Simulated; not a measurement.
# AlAu: convergence with k mesh

Crystal: AlAu.

```
Au Al
1.0
     3.22394    0.00000    0.00000
     0.00000    3.22394    0.00000
     0.00000    0.00000    3.22394
Au Al
1 1
Direct
  0.49221 0.49701 0.49416
  0.99426 0.00878 0.00983
```

The cell comes from a database or a generator and needn't be the stable form of this composition.

The cell isn't the ideal one: atoms moved at random, drawn with an rms of 0.05 Å.

- Program: an electronic-structure code
- Task: convergence study
- Functional: r2SCAN
- Potentials or basis: built-in PAW
- Cutoff: 500 eV (not typed: the program's choice for these potentials)
- k mesh: 3 × 3 × 3
- Occupations: cold, width 0.05 eV
- Spin: no spin polarisation

These are the settings of the first run; the series varies k mesh, with any setting tied to it.

Hardware: 2 threads of Arm Neoverse V1, with other jobs on the host.

```tsv
k mesh	energy less the tightest run, at zero smearing (meV/atom)	pressure (GPa)	largest force (eV/Å)	SCF cycles	CPU time (s)	peak memory (GiB)
3 × 3 × 3	213.18	-0.93	0.141	7	3.5	0.33
4 × 4 × 4	25.53	-6.43	0.106	6	5.1	0.35
5 × 5 × 5	27.17	-2.41	0.105	7	7.9	0.38
6 × 6 × 6	-13.45	-4.39	0.106	7	12	0.41
7 × 7 × 7	-16.69	-5.09	0.099	7	18	0.45
9 × 9 × 9	-1.59	-4.76	0.095	7	35	0.57
11 × 11 × 11	1.10	-4.74	0.089	7	67	0.76
13 × 13 × 13	0.00	-4.56	0.097	7	110	1
```

Not settled before the last step: the energy (to 1 meV/atom), the pressure (to 0.1 GPa), the largest force (to 0.005 eV/Å). Meshes of other sizes hit other points, so gaps and Fermi surfaces needn't settle smoothly. The tightest run that finished is the yardstick and may itself not be fully converged.

Caveat, for the tightest run too: the PAW data sets come from PBE, with cores solved anew for the run's functional, which leaves a small shift of forces and pressure. Spin-orbit coupling is left out, which matters for the levels of Au.
